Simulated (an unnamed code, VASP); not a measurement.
## Two plane-wave programs on PtS

```xyz
4
Lattice="3.4945 0.0000 0.0000 0.0000 3.4945 0.0000 0.0000 0.0000 6.1163" Properties=species:S:1:pos:R:3 pbc="T T T"
Pt    0.0000    1.7472    0.0000
Pt    1.7472    0.0000    3.0581
S     0.0000    0.0000    1.5291
S     0.0000    0.0000    4.5872
```

The cell comes from a database or a generator and needn't be the stable form of this composition.

Alike in both runs: functional PBE; k mesh 8 × 8 × 5; occupations gaussian, width 0.02 eV; no spin polarisation.

|  | VASP | unnamed code |
| --- | --- | --- |
| version | VASP 6.6.1 | unnamed code |
| potentials or method | VASP PAW PBE potentials, release 64 (Pt, S) | unnamed-code PAW |
| plane-wave cutoff (eV) | 520 | 420 |
| valence electrons in the cell | 32 | 48 |
| task | atomic charges | single point |

```tsv
	VASP	unnamed code	unnamed code less VASP
gap on the k mesh at the Fermi level (eV)	0.40	0.46	+0.066
least direct gap on the mesh (eV)	0.40	0.46	+0.066
pressure (GPa)	2.3	2.6	+0.31
largest component of the traceless stress (GPa)	0.21	0.16	-0.054
```

The functional is the same, so the differences come from potentials, cutoffs and numerics. The two sets of potentials don't hold the same shells in valence.

Caveats: spin-orbit coupling is left out, which moves the levels of the heavy elements; an odd mesh through Γ misses points on the zone boundary, where band edges often lie (VASP); odd divisions of the mesh miss points on the zone boundary, where band edges often lie, so the gap on the mesh can be too wide (unnamed code).

How long it took:

|  | VASP | unnamed code |
| --- | --- | --- |
| wall time | not given | 2.8 s |
| run on | 1 core | 1 thread |
| processor | Intel Xeon Platinum 8488C (Sapphire Rapids) | Intel Xeon at 2.3 GHz |
| launch command | `mpirun -np 1 vasp_std > vasp.out` | `dft run input.yaml --threads 1 --pin off --max-ram 3584MiB --backend cpu --events-out ev --progress --plain --runs-dir out` |

Each run was timed once on a host shared with other jobs, which can slow it. A time includes anything else that the run computed. The unnamed code was a development build.
